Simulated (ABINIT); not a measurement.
Write the native input for ABINIT 10.8.3 (patched build) that does the following.

* Task: equation of state
* Functional: PBE
* Potentials or basis: JTH PAW PBE v2.0
* Cutoff: 463 eV
* k mesh: 8 × 8 × 4
* Occupations: fermi-dirac, width 0.05 eV
* Spin: no spin polarisation
* Fine-grid cutoff: 925.187 eV
* Exchange and correlation inside the PAW spheres: full angular mesh (pawxcdev 0, this build's default; the released program takes 1)

Crystal: GaAs.

```xyz
4
Lattice="3.9936 0.0000 0.0000 -1.9968 3.4586 0.0000 0.0000 0.0000 6.5861" Properties=species:S:1:pos:R:3 pbc="T T T"
As    1.9968    1.1529    5.7564
As    0.0000    2.3057    2.4633
Ga    1.9968    1.1529    3.2929
Ga    0.0000    2.3057    6.5860
```

Measurements of this composition are mostly on another form, of space group No. 216.

One way to write it, as run:

run.abi

```
# Datasets: one volume each
ndtset 7
getwfk -1
scalecart1 3*0.9795861087
scalecart2 3*0.9864848297
scalecart3 3*0.9932883884
scalecart4 3*1.0000000000
scalecart5 3*1.0066227096
scalecart6 3*1.0131594038
scalecart7 3*1.0196128224

# Pseudopotentials
pp_dirpath "./"
pseudos "As.GGA_PBE-JTH.xml, Ga.GGA_PBE-JTH.xml"

# Structure
acell 3*1.0
rprim
     7.5467921916     0.0000000000     0.0000000000
    -3.7733960958     6.5357137549     0.0000000000
     0.0000000000     0.0000000000    12.4459425960
ntypat 2
znucl 33 31
natom 4
typat 1 1 2 2
xred
     0.6666666667     0.3333333333     0.8740159000
     0.3333333333     0.6666666667     0.3740159000
     0.6666666667     0.3333333333     0.4999841000
     0.3333333333     0.6666666667     0.9999841000

# Plane-wave basis
ecut 17.0
pawecutdg 34.0

# k points
kptopt 1
ngkpt 8 8 4
nshiftk 1
shiftk 0.0 0.0 0.0

# Exchange and correlation
ixc 11

# Bands and occupations
nband 34
occopt 3
tsmear 0.00183747

# SCF cycle
nstep 100
tolvrs 1.0e-9

# Output
iomode 3
prtwf 1
prtden 0
prteig 0
prtebands 0
```

Potentials or basis: JTH PAW PBE v2.0.

Run with:

```console
$ abinit run.abi > log 2>&1
```

It gave:

```json
{
 "Equilibrium volume": "23.74 Å³/atom",
 "Bulk modulus at fixed shape and positions": "60 GPa",
 "Pressure derivative of the bulk modulus": "4.9 (rough: it moves with the points fitted)"
}
```

Caveat: pressures at fixed basis lie under the slope of the energies; the cell was scaled at fixed shape and fractional positions, which overstates the stiffness of a crystal with free parameters, most of all of layers and chains.

It took 8.3 min on 1 thread of Arm Neoverse V1, with other jobs on the host, peak memory 0.2 GiB.
